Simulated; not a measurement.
## One structure, 3 elements: Al2Fe, Al2Ru, Al2Os

Plane-wave DFT with scalar-relativistic PAW potentials, cutoff 500 eV, Γ-centred meshes chosen by cell and gap, Gaussian smearing with energies taken to zero width. Every cell was relaxed (cell and atoms) in a run of its own, within the symmetry of its start. Functional: r2SCAN.

All members share space group I4/mmm and the same sites; only the element on one set of sites changes (Fe, Ru, Os). Members needn't be the stable form of their composition. Energies over the elements, where given, are against the elements' standard states in the same functional (H₂, N₂, O₂ and halogens uncorrected, Hg as a solid). The first member:

Space group I4/mmm (No. 139). a = 3.054 Å, b = 3.054 Å, c = 8.366 Å, α = 90.00°, β = 90.00°, γ = 90.00°
```
atom site symmetry x y z
  Al    4e       4mm  0.5000  0.5000  0.1548
  Fe    2a     4/mmm  0.0000  0.0000  0.0000
```

```tsv
compound	V (Å³/atom)	a (Å)	c (Å)	gap on mesh (eV)	energy over elements (eV/atom)	largest moment (μB)
Al2Fe	13.01	3.054	8.366	0.00	-0.189	1.66
Al2Os	13.80	3.157	8.309	0.50	-0.632	no spin
```

**Question.** Predict the member with Ru.

**Answer.** V (Å³/atom) 13.72, a (Å) 3.122, c (Å) 8.445, gap on mesh (eV) 0.00, energy over elements (eV/atom) -0.747, largest moment (μB) no spin. Interpolating linearly in period between Fe and Os would give 13.41 Å³/atom (2.3 % too small), with -0.410 eV/atom over the elements. Over the whole series the volume grows at each step down the group; a gap opens only for Os (gaps under about 0.1 eV aren't resolved); binding against the elements is strongest for Ru. Os is hardly larger than Ru here (13.80 against 13.72 Å³/atom), as one expects from the lanthanide contraction and relativistic shrinking of 6s.

The state reached may not be the lowest one. Spin-orbit coupling is left out, which matters for the bands of heavy elements. Only parallel moments were tried here. Magnetic cells started from one order each; another order can shift an energy by tens of meV per atom.

Run times: 7 timed runs behind this took 4.1 s to 13 min of wall time each (median 39 s), on 1 to 4 threads of Arm Neoverse V2 or Intel Xeon 6975P-C (Granite Rapids), where recorded. Launch command of the longest: `dft run input.yaml --threads 1 --pin off --max-ram 2560MiB --backend cpu --events-out ev --progress --plain --runs-dir out`. Some hosts were shared, so the times are rough. The program was a development build.
